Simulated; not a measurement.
**Ti4O5: a faulty run and its cure**

Intended: Ti4O5, PBE, plane waves and PAW. The input:

```yaml
crystal:
  lattice:
    - [-3.3061679222, 3.3061679222, 2.0752854791]
    - [3.3061679222, -3.3061679222, 2.0752854791]
    - [3.3061679222, 3.3061679222, -2.0752854791]
  atoms:
    - { symbol: Ti, position: [0.6086975175, 0.2165475175, 0.825245035] }
    - { symbol: Ti, position: [0.2165475175, 0.3913024825, 0.60785] }
    - { symbol: Ti, position: [0.3107496375, 0.091129855, 0.4018794925] }
    - { symbol: Ti, position: [0.3913024825, 0.7834524825, 0.174754965] }
    - { symbol: O, position: [0.908870145, 0.3107496375, 0.2196197825] }
    - { symbol: O, position: [0.7834524825, 0.6086975175, 0.39215] }
    - { symbol: O, position: [0.6892503625, 0.908870145, 0.5981205075] }
    - { symbol: O, position: [0.091129855, 0.6892503625, 0.7803802175] }
    - { symbol: O, position: [0.5, 0.5, 0.0] }
basis:
  ecutwfc: 420
kpoints:
  mp_grid: { grid: [10, 10, 10] }
hamiltonian:
  xc: pbe
scf:
  occupations: { method: gaussian, width: 0.1 }
  max_iter: 81
output:
  forces: true
  stress: true
  eigenvalues: true
```

Command:

```bash
dft run input.yaml --threads 2 --pin off --max-ram 5120MiB --backend cpu --events-out ev --progress --plain --runs-dir out
```

Output, shortened (HF is the Harris–Foulkes energy, dr2 the density residual in eV):

```text
Pseudopotential: Ti, paw, valence charge 12, recommended cutoff 420 eV (normal)
Pseudopotential: O, paw, valence charge 6, recommended cutoff 420 eV (normal)
Crystal: 9 atoms, lattice volume = 90.738 Å³
Basis set: ecut = 420 eV, 1759 PW (Γ), exchange–correlation on 72×72×72 points (8 copies of the dense FFT grid, shifted against one another)
Bands: 48, of which v1, the nominal top of the filled ones, is band 39 counted from 1 (38 counted from 0)
Symmetry: 2 space group operations
Space group: Cm (ITA 8), of the structure as read, at distance tolerance 4.5e-5 Å
k-points: 282 of 1000 (time reversal used)
Initial density: superposition of atomic densities, corrected by the library's trained network
SCF iter   1: HF=-12834.508756 eV  Δρ=3.51e-2  dr2=1.52e0
SCF iter   2: HF=-12834.440260 eV  Δρ=3.31e-2  dr2=1.17e0
SCF iter   3: HF=-12834.347962 eV  Δρ=6.27e-3  dr2=4.23e-2
SCF iter   4: HF=-12834.344433 eV  Δρ=1.28e-3  dr2=1.40e-3
   ...
SCF iter   8: HF=-12834.344362 eV  Δρ=4.18e-5  dr2=2.10e-6
SCF iter   9: HF=-12834.344361 eV  Δρ=1.69e-5  dr2=3.37e-7
SCF iter  10: F=-12834.344361 eV  HF=-12834.344361 eV  Δρ=7.21e-6  dr2=5.74e-8
SCF 1 converged in 10 iterations: F = -12834.344361 eV  dr2 = 5.74e-8
SCF converged after 10 iterations
Free energy (F): -12834.344361 eV
E sigma→0 (E₀):  -12834.326837 eV
Entropy (-TS):   -0.035050 eV (-3.894 meV/atom)
Fermi energy:    13.800283 eV
--- Forces (eV/Å), atoms counted from 1 ---
  atom   1  Ti     2.55233133     1.94670501     0.00000000
  atom   2  Ti     2.29657021    -0.12926014     0.00000000
  atom   3  Ti    -1.10010742    -3.52151673     0.00000000
  atom   4  Ti    -3.60202475     1.45785973     0.00000000
  atom   5  O     -3.15739717     0.97685598     0.00000000
  atom   6  O     -0.19582947     0.57011798     0.00000000
  atom   7  O      3.47235357    -1.94488664     0.00000000
  atom   8  O      0.91844859     3.95850913     0.00000000
  atom   9  O     -1.18434732    -3.31420366     0.00000000
--- Stress (GPa, compression-positive) ---
       53.501723       0.120122       0.000000
        0.120118      32.488493       0.000000
        0.000000       0.000000     -25.204138
  P = ⅓ Tr σ = 20.2620 GPa (202.620 kbar)
```

**Question.** The run finished without an error. What is wrong all the same?

**Answer.** The fault is two atoms' positions swapped. Two unlike atoms sit on each other's sites. The cure is the atoms on their own sites.

Fix (which also takes the iteration limit of the reference run):

```diff
 crystal:
   atoms:
-    - { symbol: Ti, position: [0.3107496375, 0.091129855, 0.4018794925] }
+    - { symbol: Ti, position: [0.78345248, 0.60869752, 0.39215] }
-    - { symbol: O, position: [0.7834524825, 0.6086975175, 0.39215] }
+    - { symbol: O, position: [0.31074964, 0.09112985, 0.40187949] }
 scf:
-  max_iter: 81
```

With the mended input the run converges and gives a pressure of 2.58 GPa, a largest force of 0.119 eV/Å, no gap. The faulty run's energy lay 1.50 eV per atom higher.

The mended run took 75 s on 2 threads of Intel(R) Xeon(R) Processor @ 2.50GHz (Skylake/Cascade Lake) (shared host), peak memory 0.69 GiB.